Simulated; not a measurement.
## MnAl: strain energy, fitted

MnAl, Pm-3m, a = 2.914 Å. The structure is a Materials Project entry; whether it is the stable form wasn't checked. The program: PBEsol, PAW, 420 eV, Γ-centred 14×14×14 mesh on 2 atoms, Gaussian smearing 0.10 eV; collinear spin, largest moment 1.8 μB. Series: equal strain along all axes, cell held, atoms fixed by symmetry; x is the strain in per cent. y is the free energy over the unstrained cell, V0 = 12.375 Å³/atom.

| x (%) | y (meV/atom) |
| --- | --- |
| -3.0 | ? |
| -2.0 | 24.57 |
| -1.0 | 5.97 |
| 0.0 | 0.00 |
| 1.0 | 5.71 |
| 2.0 | 22.00 |
| 3.0 | 47.50 |

Fit y = c2 x² + c3 x³ to the other rows, turn c2 into a modulus, and predict the missing energy.

Least squares on the rows shown. y = 5.8054 x² − 0.17348 x³. In eV per unit strain² c2 is 58.05; the stiffness is B for this strain (E = 9/2 B V0 ε², shape held): 2 × 58.05 × 160.2 / (9 × 12.375) = 167 GPa. At x = -3.0 the fit asked for gives 56.93 meV/atom. The run gave 56.89 meV/atom, so the fit is 0.04 meV/atom too high, within the rms miss on the fitted rows (0.09 meV/atom).

Only parallel moments were tried here.

Time and hardware: 7 of the runs behind this (PBEsol single point; inputs of 2 atoms) took 5.3 to 6.8 s of wall time each (median 5.5 s), on one thread (processor not recorded). The program was a development build.
